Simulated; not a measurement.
YbP:

```
CELL_PARAMETERS angstrom
0.00000 2.77575 2.77575
2.77575 0.00000 2.77575
2.77575 2.77575 0.00000
ATOMIC_POSITIONS crystal
Yb 0.50000 0.50000 0.50000
P 0.00000 0.00000 0.00000
```

Base run:

```yaml
Program: an electronic-structure code
Functional: PBEsol
Potentials_or_basis: all-electron LAPW, scalar-relativistic
Cutoff: 241 eV (chosen from the basis error)
Basis_error_allowed: 0.001 eV/atom
k_mesh: 8 × 8 × 8
Occupations: fermi-dirac, width 0.05 eV
Spin: collinear spin, ferromagnetic start
Starting_moments: "[1.0, 0.0] μB"
Hubbard_terms: Yb f U = 4 eV
```

Its results: band gap on the k mesh none (metal or under the smearing width); pressure 0.9 GPa; net moment 0.00 μB per cell.

**Question.** After a change of settings the same cell gave: band gap on the k mesh none (metal or under the smearing width); pressure -0.2 GPa; net moment 0.00 μB per cell. Which change was it?
A. hubbard terms from Yb f U = 4 eV to Yb f U = 2 eV
B. hubbard terms from Yb f U = 4 eV to Yb f U = 6 eV
C. hubbard terms from Yb f U = 4 eV to none

**Answer.** A.

Caveats: the magnetic state may not be the lowest; an open f shell can end in a state above the lowest; U is the effective U less J, on atomic orbitals that reach past the spheres; spin-orbit coupling is left out, which moves the levels of the heavy elements; the program listed the state as in doubt (some runs).

Cost: 5 timed runs behind this (inputs of 2 atoms) needed 19 s to 2.3 min of wall time each (median 79 s), on 2 threads of Intel Xeon Platinum 8488C (Sapphire Rapids). Launch command: `dft run input.yaml --threads 2 --pin off --max-ram 6144MiB --backend cpu --events-out ev --progress --plain --runs-dir out`. The hosts were shared with other jobs. The program was a development build.
